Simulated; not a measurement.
# Calculated gradients around a point defect for MoS2 with arsenic replacing S

Defect: arsenic replacing S, cell charge -1, 36 atoms; a supercell of MoS2 (space group P6_3/mmc) built from a structure deposited in the COD, with the ions relaxed around the defect (PBE).

```
Mo As S
1.0
     9.50700    0.00000    0.00000
    -3.16900    5.48887    0.00000
     0.00000    0.00000   12.32400
Mo As S
12 1 23
Direct
  0.11116 0.33339 0.24996
  0.11113 0.83336 0.24960
  0.44443 0.33329 0.24966
  0.44444 0.83338 0.24966
  0.77773 0.33328 0.24961
  0.77780 0.83340 0.24958
  0.22274 0.16560 0.75167
  0.22275 0.66846 0.75173
  0.55606 0.16725 0.75180
  0.55609 0.66682 0.75118
  0.88737 0.16557 0.75141
  0.88832 0.66622 0.75062
  0.11129 0.33350 0.60816
  0.11114 0.83325 0.62434
  0.44408 0.33305 0.62472
  0.44411 0.83305 0.62492
  0.77785 0.33274 0.62429
  0.77832 0.83442 0.62423
  0.22212 0.16680 0.12286
  0.22211 0.66640 0.12285
  0.55554 0.16667 0.12278
  0.55553 0.66666 0.12284
  0.88913 0.16688 0.12284
  0.88893 0.66669 0.12284
  0.11084 0.33306 0.87575
  0.10892 0.83172 0.87809
  0.44535 0.33459 0.87804
  0.44560 0.83356 0.87796
  0.77803 0.33506 0.87802
  0.77772 0.83176 0.87785
  0.22228 0.16663 0.37680
  0.22228 0.66682 0.37679
  0.55552 0.16658 0.37659
  0.55571 0.66688 0.37658
  0.88881 0.16659 0.37676
  0.88877 0.66662 0.37659
```

Atom numbers follow the list; atoms alike are taken as one site, whose name carries the number of the first.

The defect sits at fractional position (0.1113, 0.3335, 0.6082).

All values are calculated (DFT, PBE, plane waves and PAW, scalar-relativistic, 420 eV cutoff, Γ-centred 3×4×2 k-points, Fermi–Dirac smearing 0.01 eV, cell charge -1), not measured.

V_zz is the principal component of the electric field gradient with the largest magnitude, η = (V_xx − V_yy)/V_zz and C_Q = eQV_zz/h.

Moments used: Q(75As) = 311.0 mb; Q(95Mo) = -22.00 mb; Q(33S) = -69.40 mb.

The last gradient column comes from a run on the pure host: its own cell of 6 atoms at the same lattice, PBE, 12×12×3 k-points, ions relaxed with PBE. Small differences can come from the two k-meshes.

Problem. List the sites by distance from the defect with their parameters.

Solution. The run is not spin-polarised.

```json
{"site": "As", "atoms alike": "1", "distance (Å)": "0.00", "to the next image (Å)": "6.34", "V_zz (10²¹ V/m²)": "-12.51", "η": "0.02", "C_Q (MHz)": "-94.1", "V_zz (η) in the pure host": "S -5.30 (0.00)"}
{"site": "Mo7", "atoms alike": "2", "distance (Å)": "2.55", "to the next image (Å)": "5.15", "V_zz (10²¹ V/m²)": "-7.80", "η": "0.06", "C_Q (MHz)": "4.15", "V_zz (η) in the pure host": "-7.62 (0.00)"}
{"site": "Mo11", "atoms alike": "1", "distance (Å)": "2.55", "to the next image (Å)": "6.82", "V_zz (10²¹ V/m²)": "-7.66", "η": "0.12", "C_Q (MHz)": "4.07", "V_zz (η) in the pure host": "-7.62 (0.00)"}
{"site": "S18", "atoms alike": "1", "distance (Å)": "3.17", "to the next image (Å)": "5.49", "V_zz (10²¹ V/m²)": "-5.25", "η": "0.16", "C_Q (MHz)": "8.82", "V_zz (η) in the pure host": "-5.30 (0.00)"}
{"site": "S16", "atoms alike": "1", "distance (Å)": "3.17", "to the next image (Å)": "5.49", "V_zz (10²¹ V/m²)": "-5.20", "η": "0.17", "C_Q (MHz)": "8.72", "V_zz (η) in the pure host": "-5.30 (0.00)"}
{"site": "S15", "atoms alike": "1", "distance (Å)": "3.17", "to the next image (Å)": "5.49", "V_zz (10²¹ V/m²)": "-5.21", "η": "0.16", "C_Q (MHz)": "8.74", "V_zz (η) in the pure host": "-5.30 (0.00)"}
{"site": "S17", "atoms alike": "1", "distance (Å)": "3.17", "to the next image (Å)": "5.50", "V_zz (10²¹ V/m²)": "-5.23", "η": "0.16", "C_Q (MHz)": "8.78", "V_zz (η) in the pure host": "-5.30 (0.00)"}
{"site": "S14", "atoms alike": "1", "distance (Å)": "3.17", "to the next image (Å)": "3.18", "V_zz (10²¹ V/m²)": "-5.35", "η": "0.23", "C_Q (MHz)": "8.98", "V_zz (η) in the pure host": "-5.30 (0.00)"}
{"site": "S25", "atoms alike": "1", "distance (Å)": "3.30", "to the next image (Å)": "7.14", "V_zz (10²¹ V/m²)": "-5.21", "η": "0.02", "C_Q (MHz)": "8.75", "V_zz (η) in the pure host": "-5.30 (0.00)"}
{"site": "Mo6", "atoms alike": "1", "distance (Å)": "5.44", "to the next image (Å)": "7.05", "V_zz (10²¹ V/m²)": "-7.73", "η": "0.01", "C_Q (MHz)": "4.11", "V_zz (η) in the pure host": "-7.62 (0.00)"}
{"site": "S21", "atoms alike": "1", "distance (Å)": "7.69", "to the next image (Å)": "7.69", "V_zz (10²¹ V/m²)": "-5.33", "η": "0.01", "C_Q (MHz)": "8.94", "V_zz (η) in the pure host": "-5.30 (0.00)"}
```

The nearest sites are listed, then the nearest (where missing) and the farthest of each element: 11 of 34 sites, with |V_zz| up to 7.92 on the others.

Against the pure host, among the host's own atoms, the gradient tensor moves most on Mo11 at 2.55 Å, by 2.29 along its most changed direction (V_zz from -7.62 to -7.66); on S21, the farthest listed (7.69 Å), it moves by 0.03.

The impurity has 3 Mo at 2.55 Å.

The defect repeats with the cell of 36 atoms, so it feels its images. S14 and S21 lie about as near to a second image as to the first, so V_zz and η there (zeros too) aren't those beside a lone defect. The shape of the repeated cell lowers the symmetry of the defect's site from 3m to 1, so η and the spread among like neighbours partly reflect the cell. A uniform background compensates the cell's charge. Without spin–orbit coupling (the program notes it for Mo) the gradients can shift by some per cent, and by up to a factor of two as the program warns.

Of two timed runs behind this (inputs of 6 to 36 atoms), the shorter took 98 s of wall time and the longer 2.2 min, on 1 to 4 threads of Arm Neoverse N1 or Intel Xeon 6975P-C (Granite Rapids). Launch command of the longer: `dft run input.yaml --threads 4 --pin off --max-ram 8192MiB --backend cpu --events-out ev --progress --plain --runs-dir out`. The machines were shared, so the times are rough. The program was a development build.
